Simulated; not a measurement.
SnS: single point with PBE

Crystal: SnS.

```
CELL_PARAMETERS angstrom
0.00000 2.90000 2.90000
2.90000 0.00000 2.90000
2.90000 2.90000 0.00000
ATOMIC_POSITIONS crystal
Sn 0.50000 0.50000 0.50000
S 0.00000 0.00000 0.00000
```

Measurements of this composition are mostly on another form, of space group No. 62.

| Quantity | Value |
| --- | --- |
| Program | unnamed code |
| Task | single point |
| Functional | PBE |
| Potentials or basis | built-in PAW |
| Cutoff | 420 eV (not typed: the program's choice for these potentials) |
| k mesh | 8 × 8 × 8 |
| Occupations | gaussian, width 0.013 eV |
| Spin | no spin polarisation |

The pressure is 1.3 GPa and the band gap on the k mesh is 0.63 eV, direct.

Levels at points of the mesh, in eV from the valence-band top:
```tsv
k point	band 7	band 8	band 9	band 10	band 11	band 12	band 13	band 14
(0.00, 0.00, 0.00)	-4.83	-2.61	-2.61	-2.61	4.81	4.81	4.81	5.92
(0.00, 0.00, -0.50)	-8.28	-2.40	-2.40	0.00	0.63	1.43	1.43	8.31
(0.00, -0.50, -0.50)	-5.87	-5.86	-4.00	-4.00	3.01	5.45	5.45	5.52
```

It took 0.56 s on 2 threads of Intel(R) Xeon(R) 6975P-C (Granite Rapids), with other jobs on the host, peak memory 0.35 GiB.

Caveat: spin-orbit coupling is left out, which moves the levels of the heavy elements. A k mesh can miss the band edges.
